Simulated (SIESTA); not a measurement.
Runs of SIESTA 5.4.2 on TaRu. The structure is cubic, space group Pm-3m (No. 221). Conventional cell: a = 3.187 Å, b = 3.187 Å, c = 3.187 Å, α = 90.00°, β = 90.00°, γ = 90.00°. Ta (site symmetry m-3m) has 8 Ru at 2.76 Å as nearest neighbours. Around Ru (site symmetry m-3m) lie 8 Ta at 2.76 Å. 

```tsv
potentials or basis	gap on the mesh (eV)	pressure (GPa)
PseudoDojo 0.4 standard (PBEsol files), TZDP (energy shift 0.003 Ry; two zetas on semicore shells)	none	(a)
PseudoDojo 0.4 standard (PBEsol files), SZ (energy shift 0.003 Ry)	none	-15.4
PseudoDojo 0.4 standard (PBEsol files), SZP (energy shift 0.003 Ry)	none	(b)
PseudoDojo 0.4 standard (PBEsol files), TZP (energy shift 0.003 Ry; two zetas on semicore shells)	none	-9.5
PseudoDojo 0.4 standard (PBEsol files), DZP (energy shift 0.003 Ry; two zetas on semicore shells)	none	-9.4
```

Alike in all rows: task band structure; level PBEsol; no spin polarisation; cell as given; k mesh 8 × 8 × 8; smearing fermi-dirac 0.05 eV; grid cutoff 800 Ry; energy shift 0.003 Ry.

Estimate the missing entries.

(a) -9.3; (b) -5.2.

Caveats: short orbitals over semicore shells can move pressures by several GPa; spin-orbit coupling is left out, which moves the levels of the heavy elements; the basis of atomic orbitals isn't converged, which shifts pressures, moduli and gaps; the basis has no polarisation orbitals (some runs).

A k mesh can miss the band edges, and the runs leave out spin-orbit coupling on Ru, Ta.

A gap of «none» marks a metal or a gap under the smearing width.

Cost: 5 timed runs behind this (PBEsol band structure; inputs of 2 atoms) took 27 s to 3.2 min of wall time each (median 1.7 min), on one thread of Arm Neoverse V1. Launch command of the longest: `siesta < TaRu.fdf > TaRu.out 2>&1`. The hosts were shared, so the times are rough.
